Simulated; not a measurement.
Level of theory: DFT, PBE with spin–orbit coupling, two-component spinors; plane waves to 420 eV with PAW datasets, 8×8×4 k-mesh, Gaussian smearing of 0.05 eV; PAW files: the program's generated set soft_2.

A compound XMn2As2 has these computed properties.

* Space group: P-3m1 (No. 164)
* Conventional cell: a = 3.996 Å, b = 3.996 Å, c = 7.068 Å, α = 90.00°, β = 90.00°, γ = 120.00°
* Volume: 19.55 Å³/atom
* Band gap: zero (metallic)
* Density of states at the Fermi level: about 0.8 states/(eV·atom)
* Magnetic state: ferromagnetic (the only order tried)
* Site spin moments: X 6.23; Mn 2.40 μB
* Spin moment of the cell: 11.85 μB
* Orbital moment: On the X open shell the spin moment is 6.61 μB and the orbital moment 0.32 μB, opposed to it, 6.29 μB net (projected on atomic orbitals, along the moments' axis)
* f electrons (orthogonalised atomic orbitals): X 6.73
* Bulk modulus (Birch–Murnaghan): 63 GPa

Spin axis [001].

Sites: X on 1a, Mn on 2d, As on 2d.

Q: Which element is X?
A. Eu
B. Gd
C. Tb
D. Pm

A: A. X is Eu, so the compound is EuMn2As2.

The chain of runs began from a cell as deposited in COD, expanded in volume.

Without a U the 4f levels of Eu lie too near the Fermi level, so their share of the states there, and what hangs on it, is overstated. Site moments are of spin, integrated over Gaussian weights of 0.5 Å, which gives about a tenth less on f atoms than spheres do. Only parallel moments were tried, so the real magnetic order may be another.

Run times: 6 of the runs behind this (inputs of 5 atoms) took 2.5 to 3.8 min of wall time each (median 2.8 min), on 4 threads of Arm Neoverse V2. Launch command: `dft run input.yaml --threads 4 --pin off --max-ram 7168MiB --backend cpu --events-out ev --progress --plain --runs-dir out`. The hosts were shared, and the program was a development build.
